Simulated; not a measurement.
A plane-wave DFT run (scalar-relativistic PAW potentials unless the input names others): input and command.

```yaml
crystal:
  lattice:
    - [0.0, 2.1966665477, 2.1966665477]
    - [2.1966665477, 0.0, 2.1966665477]
    - [2.1966665477, 2.1966665477, 0.0]
  atoms:
    - { symbol: Fe, position: [0.0, 0.0, 0.0], spin: 3.79 }
    - { symbol: O, position: [0.5, 0.5, 0.5], spin: 0.35 }
basis:
  ecutwfc: 420
kpoints:
  mp_grid: { grid: [16, 16, 16] }
hamiltonian:
  xc: pbe
scf:
  occupations: { method: fermi_dirac, width: 0.3 }
  n_extra_bands: 0
  max_iter: 60
output:
  forces: true
  eigenvalues: true
  stress: true
magnetization:
  spin_polarized: true
```

```bash
dft run input.yaml --threads 1 --pin off --max-ram 2560MiB --backend cpu --events-out ev --progress --plain --runs-dir out
```

**Question.** What is wrong with this input?

**Answer.** The program refuses it, because of too few bands (scf.n_extra_bands: not typed → 0). Also changed, but not at fault: scf.occupations: {"method": "gaussian", "width": 0.1} → {"method": "fermi_dirac", "width": 0.3}. With the sound run's settings it is accepted.

Abridged log:
```
Error: inconsistent input (scf.n_extra_bands): n_bands = 11 cannot host the net starting moment |Σ_I m_I| = 4.1400 μB: with N_el = 22 the majority spin channel must hold (N_el + |M|)/2 = 13.0700 electrons at no more than one per band — at least 14 bands (11 bands cap the reachable moment at 2·n_bands − N_el = 0.0000 μB); raise scf.n_extra_bands until at least 14 bands are solved (omitted, it auto-derives to 19)
```